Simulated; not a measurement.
The system is BaH2.

```
Ba H
1.0
     4.46203    0.00000    0.00000
    -2.23101    3.86423    0.00000
     0.00000    0.00000    6.05529
Ba H
2 4
Direct
  0.33333 0.66667 0.25000
  0.66667 0.33333 0.75000
  0.00000 0.00000 0.00000
  0.00000 0.00000 0.50000
  0.66667 0.33333 0.25000
  0.33333 0.66667 0.75000
```

The cell comes from a database or a generator and needn't be the stable form of this composition.

Base run:

* Program: an electronic-structure code
* Functional: revPBE
* Potentials or basis: built-in PAW
* Cutoff: 420 eV (not typed: the program's choice for these potentials)
* k mesh: 7 × 7 × 5
* Occupations: fermi-dirac, width 0.05 eV
* Spin: no spin polarisation

Its results: band gap on the k mesh 2.10 eV, indirect (least direct gap 2.93 eV); pressure 0.6 GPa.

Q: The run is repeated on the same cell with these changes: functional from revPBE to BLYP. What comes out?

A: Band gap on the k mesh 2.26 eV, indirect (least direct gap 3.11 eV); pressure 1.2 GPa.

Caveats: the k mesh misses the band edges, so the gap on the mesh is wider than the one along the path; spin-orbit coupling is left out, which moves the levels of the heavy elements; the PAW data sets come from PBE, with cores solved anew for the run's functional, which leaves a small shift of forces and pressure.

Wall time of the runs with 6 atoms in the input: BLYP band structure, 3.6 s; revPBE band structure, 5.2 s. They ran on 2 threads of Intel Xeon 6975P-C (Granite Rapids). Launch command: `dft run input.yaml --threads 2 --pin off --max-ram 5632MiB --backend cpu --events-out ev --progress --plain --runs-dir out`. This isn't a like-for-like benchmark. The hosts were shared with other jobs. The program was a development build.
